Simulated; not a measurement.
SiOs:

```xyz
2
Lattice="2.9378 0.0000 0.0000 0.0000 2.9378 0.0000 0.0000 0.0000 2.9378" Properties=species:S:1:pos:R:3 pbc="T T T"
Os    0.0000    0.0000    0.0000
Si    1.4689    1.4689    1.4689
```

The cell comes from a database or a generator and needn't be the stable form of this composition.

Base run:

- Program: an electronic-structure code
- Functional: PBE
- Potentials or basis: all-electron LAPW, scalar-relativistic
- Cutoff: 253 eV (chosen from the basis error)
- Basis error allowed: 0.001 eV/atom
- k mesh: 9 × 9 × 9
- Occupations: gaussian, width 0.1 eV
- Spin: no spin polarisation

Its results: band gap on the k mesh none (metal or under the smearing width); pressure 6.4 GPa.

Q: The run is repeated on the same cell with these changes: functional from PBE to LDA; occupations from gaussian, width 0.1 eV to fermi-dirac, width 0.05 eV. What comes out?

A: Band gap on the k mesh none (metal or under the smearing width); pressure -5.7 GPa.

Wall-clock times with 2 atoms in the input: LDA single point, 19 s; PBE single point, 22 s. They ran on one thread of Intel Xeon at 2.5 GHz (Skylake/Cascade Lake). Each time covers all that its run computed. The hosts were shared with other jobs. The program was a development build.
